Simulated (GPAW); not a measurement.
# SnPt (P6_3/mmc) in GPAW: equation of state with r2SCAN

Aim: the equation of state of SnPt with r2SCAN.

All numbers are computed with GPAW 26.7.0; they aren't measurements. Logs are shortened: lines on timing, memory, paths and dates and some standing lists are left out, and cuts for length are marked. The log counts tension as positive stress, the text compression.

## Step 1: The crystal as given

Symmetry: P6_3/mmc, No. 194, hexagonal system. The conventional cell has a = 4.101 Å, b = 4.101 Å, c = 5.441 Å, α = 90.00°, β = 90.00°, γ = 120.00°. Pt (site symmetry -3m) has 2 Pt at 2.72 Å and 6 Sn at 2.73 Å as nearest neighbours. Around Sn (site symmetry -6m2) lie 6 Pt at 2.73 Å.

## Step 2: Equation of state, r2SCAN

Input file run.py:

```python
from ase import Atoms
from ase.eos import EquationOfState
from ase.io import Trajectory
from ase.units import GPa
from ase.parallel import parprint
from gpaw import GPAW, PW

atoms = Atoms(['Pt', 'Pt', 'Sn', 'Sn'],
              cell=[[4.1014, 0.0, 0.0],
                    [-2.0507, 3.5519165911, 0.0],
                    [0.0, 0.0, 5.4405]],
              scaled_positions=[[0.0, 0.0, 0.5],
                                [0.0, 0.0, 0.0],
                                [0.6666666667, 0.3333333333, 0.75],
                                [0.3333333333, 0.6666666667, 0.25]],
              pbc=True)

traj = Trajectory('eos.traj', 'w')
volumes, energies = [], []
for x in [0.94, 0.96, 0.98, 1.0, 1.02, 1.04, 1.06]:
    a = atoms.copy()
    a.set_cell(atoms.cell * x**(1 / 3), scale_atoms=True)
    calc = GPAW(mode=PW(600),
                xc='MGGA_X_R2SCAN+MGGA_C_R2SCAN',
                kpts={'size': (5, 5, 4), 'gamma': True},
                occupations={'name': 'fermi-dirac', 'width': 0.05},
                nbands=49,
                convergence={'density': 1e-05, 'energy': 1e-05},
                maxiter=150,
                txt=f'eos-{x:.2f}.txt')
    a.calc = calc
    energies.append(a.get_potential_energy(force_consistent=True))
    volumes.append(a.get_volume())
    p = -a.get_stress()[:3].mean() / GPa
    calc.write(f'eos-{x:.2f}.gpw')
    traj.write(a)
    parprint(f'{x:.2f} {volumes[-1]:10.4f} A^3 {energies[-1]:14.6f} eV {p:9.3f} GPa', flush=True)

v0, e0, B = EquationOfState(volumes, energies, eos='birchmurnaghan').fit()
parprint(f'V0 = {v0:.4f} A^3, E0 = {e0:.6f} eV, B0 = {B / GPa:.2f} GPa')
```

Potentials or basis: GPAW PAW data sets (gpaw-data 1.2.1), pw.

Run with:

```bash
> OMP_NUM_THREADS=1 mpirun -n 4 gpaw python run.py
```

What it wrote:

```text
__  _  _
 | _ |_)|_||  |
 |__||  | ||/\| - 26.7.0

Input parameters:
  mode=PW(ecut=600.0),
  convergence={'density': 1e-05, 'energy': 1e-05},
  kpts=MonkhorstPack(size=(5, 5, 4), gamma=True),
  maxiter=150,
  nbands=49,
  occupations=Occupations(name='fermi-dirac', width=0.05),
  xc=XC(name='MGGA_X_R2SCAN+MGGA_C_R2SCAN')

Diagonalizing LCAO Hamiltonian
Converting LCAO to pw mode

             Sn

       PtSn

       Pt

Atoms  # Å, Bohr magnetons
|   | symbol |         x |        y |        z |    initial magnetic moments |
|---|--------|-----------|----------|----------|-----------------------------|
| 0 |     Pt |  0.000000 | 0.000000 | 2.683485 | ( 0.0000,  0.0000,  0.0000) |
| 1 |     Pt |  0.000000 | 0.000000 | 0.000000 | ( 0.0000,  0.0000,  0.0000) |
| 2 |     Sn |  2.022984 | 1.167971 | 4.025228 | ( 0.0000,  0.0000,  0.0000) |
| 3 |     Sn | -0.000000 | 2.335941 | 1.341743 | ( 0.0000,  0.0000,  0.0000) |

Unit cell  # Å
| periodic |         x |        y |        z |  lengths |     angles |
|----------|-----------|----------|----------|----------|------------|
|      yes |  4.045969 | 0.000000 | 0.000000 | 4.045969 |  90.000000 |
|      yes | -2.022984 | 3.503912 | 0.000000 | 4.045969 |  90.000000 |
|      yes |  0.000000 | 0.000000 | 5.366971 | 5.366971 | 120.000000 |

Number of symmetries: 12
Symmetry operations  # r_c * U_cc + t_c -> r_c
|    | kind |            matrix            |
|----|------|------------------------------|
|  0 |  σ   |  1, 1, 0,  0,-1, 0,  0, 0, 1 |
|  1 |  S6  |  1, 1, 0, -1, 0, 0,  0, 0,-1 |
|  2 |  E   |  1, 0, 0,  0, 1, 0,  0, 0, 1 |
|  3 |  C2  |  1, 0, 0, -1,-1, 0,  0, 0,-1 |
|  4 |  C2  |  0, 1, 0,  1, 0, 0,  0, 0,-1 |
|  5 |  C3  |  0, 1, 0, -1,-1, 0,  0, 0, 1 |
|  6 |  S6  |  0,-1, 0,  1, 1, 0,  0, 0,-1 |
|  7 |  σ   |  0,-1, 0, -1, 0, 0,  0, 0, 1 |
|  8 |  σ   | -1, 0, 0,  1, 1, 0,  0, 0, 1 |
|  9 |  i   | -1, 0, 0,  0,-1, 0,  0, 0,-1 |
| 10 |  C3  | -1,-1, 0,  1, 0, 0,  0, 0, 1 |
| 11 |  C2  | -1,-1, 0,  0, 1, 0,  0, 0,-1 |

BZ-sampling:
  Number of BZ points: 100
  Number of IBZ points: 17

  Monkhorst-Pack size: [5, 5, 4]
  Monkhorst-Pack shift: [0.0, 0.0, 0.125]

K-points  # in reciprocal-cell coordinates
|     |                                coordinates |     weight |
|-----|--------------------------------------------|------------|
|   0 | (  0.00000000,   0.00000000,   0.00000000) | 0.01000000 |
|   1 | (  0.00000000,   0.00000000,   0.25000000) | 0.02000000 |
|   2 | (  0.00000000,   0.00000000,   0.50000000) | 0.01000000 |
|   3 | (  0.20000000,   0.00000000,  -0.25000000) | 0.06000000 |
|   4 | (  0.20000000,   0.00000000,   0.00000000) | 0.06000000 |
|   5 | (  0.20000000,   0.00000000,   0.25000000) | 0.06000000 |
|   6 | (  0.20000000,   0.00000000,   0.50000000) | 0.06000000 |
|   7 | (  0.40000000,  -0.20000000,   0.00000000) | 0.06000000 |
|   8 | (  0.40000000,  -0.20000000,   0.25000000) | 0.12000000 |
|   9 | (  0.40000000,  -0.20000000,   0.50000000) | 0.06000000 |
| ... |                                            |            |
|  16 | (  0.40000000,   0.40000000,   0.50000000) | 0.06000000 |

Plane wave coefficients: 2552
Cutoff: 600.0 eV

Spin-components: 1 (collinear spins)
Bands:           49
Projectors:      24
Spin-degeneracy: 2
Datatype:        complex128

Parallelization:
  kpt:    4
  domain: 1
  band:   1

Density:
  Valence electrons: 60.0
  Components: 1
  Grid points: [24 24 32]
  Charge: 0.0  # |e|

Potential:
  Grid points: [24 24 32]

species:
  Pt:
    name:    Platinum
    Z:       78.0
    valence: 16
    core:    62
    charge:  0.0  # [|e|]
    compensation charges:
      type: gauss
      rc: 0.41  # [Å]
      lmax: 2
    cutoffs:
      filter: 2.26  # [Å]
      core: 2.26  # [Å]
    projectors
    | kind |    occ | energy [eV] | rcut [Å] |
    |------|--------|-------------|----------|
    |   6s |  1.000 |      -5.628 |    1.307 |
    |   5p |  6.000 |     -56.051 |    1.371 |
    |   6p |  0.000 |      -0.845 |    1.371 |
    |   5d |  9.000 |      -6.153 |    1.307 |
    |    s |        |      21.583 |    1.307 |
    |    d |        |      21.058 |    1.307 |

    Using partial waves for Pt as LCAO basis

  Sn:
    name:    Tin
    Z:       50.0
    valence: 14
    core:    36
    charge:  0.0  # [|e|]
    compensation charges:
      type: gauss
      rc: 0.38  # [Å]
      lmax: 2
    cutoffs:
      filter: 2.23  # [Å]
      core: 2.35  # [Å]
    projectors
    | kind |    occ | energy [eV] | rcut [Å] |
    |------|--------|-------------|----------|
    |   5s |  2.000 |     -10.538 |    1.201 |
    |   5p |  2.000 |      -3.696 |    1.270 |
    |   4d | 10.000 |     -25.845 |    1.185 |
    |    s |        |      16.674 |    1.201 |
    |    p |        |      23.515 |    1.270 |
    |    d |        |       1.367 |    1.185 |

    Using partial waves for Sn as LCAO basis

Reference energy: -1336772.112149  # eV

eigensolver:
  PPCG
  Converge bands: occupied
  niter=2

density mixing:
  MSR1-Mixer
  Pratt-step length: 0.05
  Maximum mixing coefficient: 0.75
  Old densities: 10
  SVD Regularization: 0.005
  Good broyden scale: 1.0
  Trust region scale: 1.0
  Backstep threshold: 4.0
  History deletion threshold: 6.0
  Fourier metric: weight=20.0, sigma=0.015

occupation numbers:
  Fermi-Dirac:
    width: 0.0500  # eV

poisson solver:
  ecut: 4800.0  # eV

xc functional:
  name: MGGA_X_R2SCAN+MGGA_C_R2SCAN with 2 nearest neighbor stencil

convergence criteria:
- Maximum integral of absolute [dens]ity change: 1e-05 electrons / valence electron
- Maximum [total energy] change in last 3 cyles: 1e-05 eV / valence electron
- Maximum integral of absolute [eigenst]ate change: 4e-08 eV^2 / valence electron
maximum number of iterations: 150

SCF iterations
|iter     | |      energy | eigst |  dens |
|---------|-|-------------|-------|-------|
|iter:   1| |  -92.875572 | +0.52 |       |
|iter:   2| |  -83.871442 | -1.09 | -1.36 |
|iter:   3| |  -83.787780 | -2.19 | -1.40 |
|iter:   4| |  -83.717655 | -2.38 | -1.63 |
|iter:   5| |  -83.721314 | -3.66 | -2.38 |
|iter:   6| |  -83.723169 | -3.96 | -2.63 |
|iter:   7| |  -83.723073 | -4.93 | -3.14 |
|iter:   8| |  -83.723054c| -5.73 | -3.50 |
|iter:   9| |  -83.723063c| -6.62 | -3.89 |
|iter:  10| |  -83.723057c| -7.14 | -4.17 |
|iter:  11| |  -83.723056c| -8.17c| -4.68 |
|iter:  12| |  -83.723056c| -8.58c| -5.31c|

Converged in 12 steps
Energy contributions relative to reference atoms: (reference = -1336772.112149)

Energy contributions:
  Kinetic:          49.181855
  Coulomb:         -45.136600
  Zero:             -1.321294
  External:          0.000000
  Xc:              -86.440665
  Entropy:          -0.012705
  Spinorbit:         0.000000
  ----------------------------
  Free energy:     -83.729408
  Extrapolated:    -83.723056

dipole moment: (-13.815566, -23.929263, -18.326317)  # |e|*Ang

Fermi level: 10.268
Eigenvalues  # (at kpt = [0.000, 0.000, 0.000])
| band index |      eig [eV] | occ [0-2] |
|------------|---------------|-----------|
|          0 |       -44.708 |     2.000 |
|        ... |               |           |
|         20 |         4.310 |     2.000 |
|         21 |         4.310 |     2.000 |
|         22 |         5.548 |     2.000 |
|         23 |         5.548 |     2.000 |
|         24 |         6.619 |     2.000 |
|         25 |         6.619 |     2.000 |
[... 8 lines left out ...]
|         34 |        16.109 |     0.000 |
|         35 |        17.212 |     0.000 |
|        ... |               |           |
|         48 |        26.506 |     0.000 |

No gap
No difference between direct/indirect transitions

Stress tensor  # eV/Ang^3
|         x |         y |         z |
|-----------|-----------|-----------|
| -0.071877 |  0.000000 |  0.000000 |
|  0.000000 | -0.071877 |  0.000000 |
|  0.000000 |  0.000000 | -0.077250 |

# Writing to eos-0.96.gpw (mode='')
```

stdout:

```text
0.94    74.5009 A^3     -83.590864 eV    16.203 GPa
0.96    76.0860 A^3     -83.729408 eV    11.803 GPa
0.98    77.6712 A^3     -83.826897 eV     7.883 GPa
1.00    79.2563 A^3     -83.887705 eV     4.390 GPa
1.02    80.8414 A^3     -83.915890 eV     1.281 GPa
1.04    82.4265 A^3     -83.915041 eV    -1.483 GPa
1.06    84.0117 A^3     -83.888376 eV    -3.937 GPa
V0 = 81.5782 A^3, E0 = -83.918917 eV, B0 = 142.97 GPa
```

Run time: 3.6 min. Hardware: 4 MPI ranks of Intel Xeon Platinum 8375C at 2.90GHz (Ice Lake), shared host; peak memory 0.84 GiB.

What came out:

* Equilibrium volume: 20.39 Å³/atom (rough: see the caveat)
* Bulk modulus at fixed shape and positions: 143 GPa (rough)

Energy against volume, from the lowest point:
```tsv
volume (Å³/atom)	energy (meV/atom)
18.625	81.26
19.022	46.62
19.418	22.25
19.814	7.05
20.210	0.00
20.607	0.21
21.003	6.88
```

Caveat: the cell was scaled at fixed shape and fractional positions, which overstates the stiffness of a crystal with free parameters, most of all of layers and chains; the PAW data sets were made with another functional, which shifts forces and pressure a little. The run has no spin-orbit coupling, so splittings on Pt are missing.
